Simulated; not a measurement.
Theory: DFT PBE, scalar-relativistic, plane waves, PAW. Cutoff 420 eV, Γ-centred meshes of about 0.25 Å⁻¹ or finer for metals and 0.3 Å⁻¹ for insulators (2π included), Gaussian smearing. No spin polarisation.

A search over trial structures of ZrB2 gave this relaxed cell.

```
Zr B
1.0
     3.17071    0.00000    0.00000
    -1.58536    2.74592    0.00000
     0.00000    0.00000    3.54313
Zr B
1 2
Direct
  0.00000 0.00000 0.50000
  0.33333 0.66667 0.00000
  0.66667 0.33333 0.00000
```

Task: Is it a true minimum?

Result: As far as tested, yes. The phonons on a 3×3×2 q mesh of the computed 3-atom cell show no imaginary mode. (Phonon run: 12×12×10 k mesh, Gaussian smearing of 0.10 eV.) After random moves of the atoms it relaxes back. The optical modes at Γ run from 447 to 756 cm⁻¹, and the highest mode on the mesh lies at 771 cm⁻¹. The cell is of the AlB2 type. Zr is surrounded by 12 B at 2.55 Å and 6 Zr at 3.17 Å; B is surrounded by 3 B at 1.83 Å and 6 Zr at 2.55 Å. It has the structure into which a cell as deposited in COD relaxes.

Phonons of metals hang on the k mesh and the smearing.

Wall time of the runs, where recorded: PBE cell relaxation (2 runs, 3 atoms), 12 to 15 s each on one thread; PBE phonon run, 1.9 min on 3 threads. They ran on Arm Neoverse V2. This isn't a like-for-like benchmark. The hosts were shared with other jobs. The program was a development build.
